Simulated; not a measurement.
Space group P6_3mc (No. 186). a = 4.677 Å, b = 4.677 Å, c = 7.665 Å, α = 90.00°, β = 90.00°, γ = 120.00°
```csv
atom,site,symmetry,x,y,z
Cd,2b,3m.,0.3333,0.6667,0.0002
Te,2b,3m.,0.3333,0.6667,0.3748
```

Equation of state of this CdTe structure (not necessarily the ground state), with shape and atoms relaxed at each volume where symmetry leaves them free. Theory: DFT PBE, scalar-relativistic, plane waves, PAW.

Settings: cutoff 420 eV, Γ-centred mesh 6×6×4 on the computed 4-atom cell, Gaussian smearing of 0.02 eV; no spin polarisation.

| V (Å³/atom) | E − E(largest V) (meV/atom) | P (GPa) | gap on mesh (eV) |
| --- | --- | --- | --- |
| 31.943 | 38.55 | 6.01 | 1.01 |
| 33.032 | 4.44 | 4.09 | 0.90 |
| 34.121 | -17.68 | 2.47 | 0.80 |
| 35.210 | -29.77 | 1.12 | 0.71 |
| 36.299 | -33.37 | -0.02 | 0.61 |
| 37.388 | -29.86 | -0.98 | 0.52 |
| 38.477 | -20.35 | -1.79 | 0.44 |
| 39.929 | 0.00 | -2.67 | 0.33 |

Q: Fit a third-order Birch–Murnaghan equation, E = E0 + (9V0B0/16)·[(x − 1)³B0' + (x − 1)²(6 − 4x)] with x = (V0/V)^(2/3), to E(V).

A: V0 = 36.28 Å³/atom, B0 = 35 GPa, B0' = 4.7.

Spin-orbit coupling is left out, which matters for the bands of heavy elements.

It was relaxed from a Materials Project cell.

One of the runs behind this, the PBE cell relaxation (4 atoms in its input), took 2.3 min of wall time on one thread of Intel Xeon at 2.5 GHz (Skylake/Cascade Lake), with a peak memory of 0.45 GiB. Command: `dft run input.yaml --threads 1 --pin off --max-ram 2560MiB --backend cpu --events-out ev --progress --plain --runs-dir out`. The host was shared with other jobs. The program was a development build.
